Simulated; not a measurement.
Wanted: the native input for a run.

```yaml
Task: band structure
Functional: r2SCAN
Potentials_or_basis: all-electron LAPW, scalar-relativistic
Cutoff: 307 eV (chosen from the basis error)
Basis_error_allowed: 0.001 eV/atom
k_mesh: 12 × 12 × 7
Occupations: fermi-dirac, width 0.05 eV
Spin: collinear spin, ferromagnetic start
Starting_moments: "[4.0, 4.0] μB"
```

The system is Mn.

```xyz
2
Lattice="2.4836 0.0000 0.0000 -1.2418 2.1509 0.0000 0.0000 0.0000 4.0262" Properties=species:S:1:pos:R:3 pbc="T T T"
Mn    0.0000    1.4339    1.0065
Mn    1.2418    0.7170    3.0196
```

This isn't the form of Mn at room conditions, which is a 58-atom cubic cell.

These files were run (other wordings do the same):

input.yaml

```yaml
crystal:
  lattice:
    - [2.4836457705, 0.0, 0.0]
    - [-1.2418228853, 2.1509003313, 0.0]
    - [0.0, 0.0, 4.026195]
  atoms:
    - { symbol: Mn, position: [0.3333333333, 0.6666666667, 0.25], spin: 4.0 }
    - { symbol: Mn, position: [0.6666666667, 0.3333333333, 0.75], spin: 4.0 }
kpoints:
  mp_grid: { grid: [12, 12, 7] }
  band_path:
    path:
      - [0.0, 0.0, 0.0]
      - [0.5, 0.0, 0.0]
      - [0.3333333333, 0.3333333333, 0.0]
      - [0.0, 0.0, 0.0]
      - [0.0, 0.0, 0.5]
      - [0.5, 0.0, 0.5]
      - [0.3333333333, 0.3333333333, 0.5]
      - [0.0, 0.0, 0.5]
    npoints: 10
scf:
  occupations: { method: fermi_dirac, width: 0.05 }
hamiltonian:
  xc: r2scan
  pseudopotentials: { kind: all_electron, lapw: { basis_error: 0.001 } }
magnetization:
  spin_polarized: true
output:
  forces: true
  stress: true
  eigenvalues: true
```

Potentials or basis: all-electron LAPW, scalar-relativistic.

Run with:

```bash
$ dft run input.yaml --threads 2 --pin off --max-ram 6144MiB --backend cpu --events-out ev --progress --plain --runs-dir out
```

It gave:

```json
{
 "Pressure": "10.1 GPa",
 "Band gap along the path": "none (metal or under the smearing width)",
 "Net moment": "0.00 μB per cell",
 "Absolute moment": "3.67 μB per cell",
 "Site moments": "Mn -1.81, +1.81 μB"
}
```

Caveat: the starting moments weren't kept.

Run time: 3.2 min on 2 threads of Arm Neoverse V2, on a shared host, peak memory 0.81 GiB.
